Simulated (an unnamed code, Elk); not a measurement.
## TiPt: computed DOS

```
Ti Pt
1.0
     3.19200    0.00000    0.00000
     0.00000    3.19200    0.00000
     0.00000    0.00000    3.19200
Ti Pt
1 1
Cartesian
  1.5960 1.5960 1.5960
  0.0000 0.0000 0.0000
```

The cell is COD entry 1523470, as deposited and not checked against the literature; nothing was relaxed.

Spin–orbit coupling is left out, though it moves levels of the heavy atoms by tenths of an eV or more.

Theory: DFT, PBE, all-electron APW+lo, Dirac cores, scalar-relativistic bands in Elk 11.2.3 with local patches.

Settings: a Γ-centred 9×9×9 k mesh, Fermi–Dirac smearing of 0.0544 eV, R·Kmax = 8 on the mean sphere radius, lmax = 10, no spin polarisation; the unnamed code's LAPW agrees with Elk's plain run of this crystal in finding no gap (where the two part, Elk's levels and gaps are left out).

States per eV and cell, averaged over 0.4 eV, from -8.6 to 5.9 eV, with energies (bin centres) from the Fermi level; empty bins are left out. The partial columns, the largest 3 alone, are parts inside the muffin-tin spheres by angular momentum, or the part between the spheres (interstitial), summed over atoms of an element.

| E (eV) | total | Pt d | Ti d | interstitial |
| --- | --- | --- | --- | --- |
| -8.5 | 0.04 | 0.00 | 0.00 | 0.02 |
| -8.1 | 0.11 | 0.00 | 0.00 | 0.05 |
| -7.7 | 0.17 | 0.00 | 0.00 | 0.08 |
| -7.4 | 0.23 | 0.01 | 0.00 | 0.11 |
| -7.0 | 0.30 | 0.02 | 0.00 | 0.14 |
| -6.6 | 0.43 | 0.04 | 0.01 | 0.20 |
| -6.2 | 0.75 | 0.13 | 0.03 | 0.31 |
| -5.8 | 1.39 | 0.44 | 0.09 | 0.49 |
| -5.4 | 1.90 | 0.95 | 0.14 | 0.55 |
| -5.0 | 2.92 | 1.76 | 0.21 | 0.73 |
| -4.7 | 3.35 | 2.12 | 0.23 | 0.77 |
| -4.3 | 3.86 | 2.63 | 0.29 | 0.76 |
| -3.9 | 3.53 | 2.52 | 0.31 | 0.57 |
| -3.5 | 3.96 | 2.88 | 0.31 | 0.59 |
| -3.1 | 3.43 | 2.46 | 0.23 | 0.53 |
| -2.7 | 1.94 | 1.30 | 0.14 | 0.33 |
| -2.3 | 1.30 | 0.58 | 0.19 | 0.33 |
| -2.0 | 1.07 | 0.40 | 0.18 | 0.29 |
| -1.6 | 0.39 | 0.15 | 0.05 | 0.11 |
| -1.2 | 0.23 | 0.10 | 0.05 | 0.04 |
| -0.8 | 1.41 | 0.58 | 0.41 | 0.25 |
| -0.4 | 2.45 | 0.76 | 0.91 | 0.49 |
| 0.0 | 3.08 | 0.64 | 1.59 | 0.59 |
| 0.4 | 4.20 | 0.69 | 2.49 | 0.75 |
| 0.7 | 3.67 | 0.49 | 2.41 | 0.59 |
| 1.1 | 2.14 | 0.22 | 1.56 | 0.28 |
| 1.5 | 2.41 | 0.24 | 1.86 | 0.24 |
| 1.9 | 3.52 | 0.38 | 2.78 | 0.30 |
| 2.3 | 1.49 | 0.20 | 1.12 | 0.13 |
| 2.7 | 0.88 | 0.09 | 0.58 | 0.12 |
| 3.1 | 1.02 | 0.09 | 0.63 | 0.17 |
| 3.4 | 0.86 | 0.09 | 0.47 | 0.16 |
| 3.8 | 0.79 | 0.09 | 0.39 | 0.16 |
| 4.2 | 0.78 | 0.08 | 0.34 | 0.17 |
| 4.6 | 0.61 | 0.06 | 0.24 | 0.14 |
| 5.0 | 0.47 | 0.05 | 0.16 | 0.13 |
| 5.4 | 0.46 | 0.05 | 0.13 | 0.13 |
| 5.8 | 0.51 | 0.04 | 0.15 | 0.14 |

(1) Which of the resolved shells contributes most within 0.3 eV of the Fermi level?

(2) Where is the centre of the filled Pt d states between -15 eV and the top of the filled states?

## Answers

(1) Ti d, with 54 % of all states there; Pt d follows with 19 %.

(2) -3.64 eV from the Fermi level.

Wall-clock with 2 atoms in the input: unnamed code, 18 s, on one thread (processor not recorded). The unnamed code was a development build.
